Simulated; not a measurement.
Wanted: the native input for a run.

```yaml
Task: band structure
Functional: PBE
Potentials_or_basis: built-in PAW
Cutoff: "420 eV (not typed: the program's choice for these potentials)"
k_mesh: 8 × 8 × 5
Occupations: fermi-dirac, width 0.05 eV
Spin: no spin polarisation
Path: "[[\"G\", \"M\", \"K\", \"G\", \"A\", \"L\", \"H\", \"A\"], [\"L\", \"M\"], [\"K\", \"H\"]]"
Points_for_each_segment_of_the_path: 14
```

Crystal: Bi2O3.

```
CELL_PARAMETERS angstrom
3.85352 0.00000 0.00000
-1.92676 3.33725 0.00000
0.00000 0.00000 5.92726
ATOMIC_POSITIONS crystal
Bi 0.33333 0.66667 0.24352
Bi 0.66667 0.33333 0.75648
O 0.00000 0.00000 0.00000
O 0.33333 0.66667 0.63152
O 0.66667 0.33333 0.36848
```

Measurements of this composition are mostly on another form, of space group No. 14.

One way to write it, as run:

input.yaml

```yaml
crystal:
  lattice:
    - [3.8535231672, 0.0, 0.0]
    - [-1.9267615836, 3.3372489569, 0.0]
    - [0.0, 0.0, 5.9272598622]
  atoms:
    - { symbol: Bi, position: [0.3333333333, 0.6666666667, 0.24351765] }
    - { symbol: Bi, position: [0.6666666667, 0.3333333333, 0.75648235] }
    - { symbol: O, position: [0.0, 0.0, 0.0] }
    - { symbol: O, position: [0.3333333333, 0.6666666667, 0.63151871] }
    - { symbol: O, position: [0.6666666667, 0.3333333333, 0.36848129] }
hamiltonian:
  xc: pbe
  pseudopotentials: { kind: paw }
kpoints:
  mp_grid: { grid: [8, 8, 5] }
  band_path:
    path:
      - [[0.0, 0.0, 0.0], [0.5, 0.0, 0.0], [0.3333333333, 0.3333333333, 0.0], [0.0, 0.0, 0.0], [0.0, 0.0, 0.5], [0.5, 0.0, 0.5], [0.3333333333, 0.3333333333, 0.5], [0.0, 0.0, 0.5]]
      - [[0.5, 0.0, 0.5], [0.5, 0.0, 0.0]]
      - [[0.3333333333, 0.3333333333, 0.0], [0.3333333333, 0.3333333333, 0.5]]
    npoints: 14
scf:
  occupations: { method: fermi_dirac, width: 0.05 }
  n_extra_bands: 12
output:
  forces: true
  stress: true
  eigenvalues: true
  fatbands: false
```

Potentials or basis: built-in PAW.

The run is started by

```console
$ dft run input.yaml --threads 2 --pin off --max-ram 5632MiB --backend cpu --events-out ev --progress --plain --runs-dir out
```

It gave:

```json
{
  "Pressure": "4.7 GPa",
  "Largest force": "0.180 eV/Å",
  "Band gap on the k mesh": "1.31 eV, indirect (least direct gap 1.74 eV)",
  "Band gap along the path": "1.13 eV, indirect (least direct gap 1.60 eV)"
}
```

Caveat: the k mesh misses the band edges, so the gap on the mesh is wider than the one along the path; the pressure holds a Pulay correction of +0.5 GPa for the finite cutoff; spin-orbit coupling is left out, which as a rule narrows the gap of such compounds by several tenths of an eV.

Run time: 7.8 s on 2 threads of Arm Neoverse V1, with other jobs on the host, peak memory 0.41 GiB.
